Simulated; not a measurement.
VSe2:

```
Se V
1.0
     3.35500    0.00000    0.00000
    -1.67750    2.90552    0.00000
     0.00000    0.00000    6.13400
Se V
2 1
Direct
  0.66667 0.33333 0.75000
  0.33333 0.66667 0.25000
  0.00000 0.00000 0.00000
```

Base run:

```yaml
Program: an electronic-structure code
Functional: PBEsol
Potentials_or_basis: all-electron LAPW, scalar-relativistic
Cutoff: 293 eV
Density_cutoff: 1174 eV
Basis_error_allowed: 0.001 eV/atom
k_mesh: 9 × 9 × 5
Occupations: fermi-dirac, width 0.05 eV
Spin: collinear spin, ferromagnetic start
Starting_moments: "[0.0, 0.0, 2.0] μB"
```

Its results: pressure -1.6 GPa; net moment 0.62 μB per cell; largest force 0.133 eV/Å.

**Question.** The run is repeated on the same cell with these changes: functional from PBEsol to LDA; basis error allowed from 0.001 eV/atom to 0.002 eV/atom. What comes out?

**Answer.** Pressure -5.0 GPa; net moment 0.00 μB per cell; largest force 0.085 eV/Å.

Caveats: this functional lacks dispersion, which binds the layers, so the pressure and a relaxed spacing across them are unreliable (some runs).

Not every run made on this cell is shown here.

Wall-clock times with 3 atoms in the input: PBEsol single point, 22 s on 4 threads of Arm Neoverse V1; LDA band structure, 42 s on 4 threads of Intel Xeon Platinum 8375C (Ice Lake). This isn't a like-for-like benchmark. The hosts were shared, and the program was a development build.
